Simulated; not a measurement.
Structure: Ba₃Zr₂O₇ (I4/mmm) from a database structure, at its r2SCAN minimum. It is tetragonal, I4/mmm (No. 139); conventional cell a = 4.203 Å, c = 21.853 Å, 16.09 Å³ an atom. Ba is surrounded by 12 O at 2.97 Å; Ba is surrounded by 9 O at 2.64–2.98 Å; Zr is surrounded by 6 O at 2.09–2.13 Å; O is surrounded by 2 Zr at 2.10 Å and 4 Ba at 2.88–2.97 Å; O is surrounded by 2 Zr at 2.13 Å and 4 Ba at 2.97 Å; O is surrounded by 1 Zr at 2.09 Å and 5 Ba at 2.64–2.98 Å.

```xyz
12
Lattice="-2.1017 2.1017 10.9266 2.1017 -2.1017 10.9266 2.1017 2.1017 -10.9266" Properties=species:S:1:pos:R:3 pbc="T T T"
Ba    0.0000    0.0000    0.0000
Ba    0.0000    0.0000   17.7879
Ba    0.0000    0.0000    4.0653
Zr    0.0000    0.0000   13.0526
Zr    0.0000    0.0000    8.8007
O     2.1017    0.0000    2.1024
O     0.0000    0.0000   10.9266
O     0.0000    0.0000   15.1453
O     2.1017    0.0000    8.8242
O     0.0000    2.1017    2.1024
O     0.0000    0.0000    6.7079
O     0.0000    2.1017    8.8242
```

3 runs of a PAW code on this cell differ in the functional (and in the settings that go with it). Levels are in eV from each run's valence top; v1 is the last filled band, c1 the first empty one.

Run A, mean stress -1.3 GPa (compression positive):

| point | v5 | v3 | v1 | c1 | c2 | c3 |
| --- | --- | --- | --- | --- | --- | --- |
| Γ | -0.44 | -0.26 | -0.16 | 5.44 | 5.63 | 5.89 |
| X | -0.26 | -0.22 | 0.00 | 6.92 | 7.03 | 8.35 |
| P | -0.42 | -0.20 | -0.07 | 6.97 | 6.97 | 8.37 |

Run B, mean stress -1.3 GPa (compression positive):

| point | v5 | v3 | v1 | c1 | c2 | c3 |
| --- | --- | --- | --- | --- | --- | --- |
| Γ | -0.45 | -0.27 | -0.17 | 4.69 | 4.87 | 5.13 |
| X | -0.26 | -0.22 | 0.00 | 6.17 | 6.28 | 7.57 |
| P | -0.42 | -0.20 | -0.07 | 6.22 | 6.22 | 7.59 |

Run C, mean stress +2.1 GPa (compression positive):

| point | v5 | v3 | v1 | c1 | c2 | c3 |
| --- | --- | --- | --- | --- | --- | --- |
| Γ | -0.38 | -0.21 | -0.10 | 3.22 | 3.38 | 3.66 |
| X | -0.26 | -0.20 | 0.00 | 4.73 | 4.83 | 5.91 |
| P | -0.41 | -0.18 | -0.07 | 4.78 | 4.78 | 5.94 |

Q: Match the runs to PBE, HSE06, PBE0.

A: A is PBE0, B is HSE06, C is PBE. In order of the gap: PBE 3.22, HSE06 4.69, PBE0 5.44 eV.

Spin-unpolarised throughout; all numbers are computed.

The runs are scalar-relativistic, without spin-orbit coupling.

The program warns that its thresholds are loose for a hybrid's stress.

Wall-clock times with 12 atoms in the input: PBE band structure, 18 s; r2SCAN relaxation, 33 s; PBE relaxation, 38 s; HSE06 single point, 6.2 min; PBE0 single point, 7.3 min. They ran on one NVIDIA H100 GPU, with 2 threads of AMD EPYC 7R13 (Zen 3). This isn't a like-for-like benchmark. The hosts were shared, and the program was a development build.
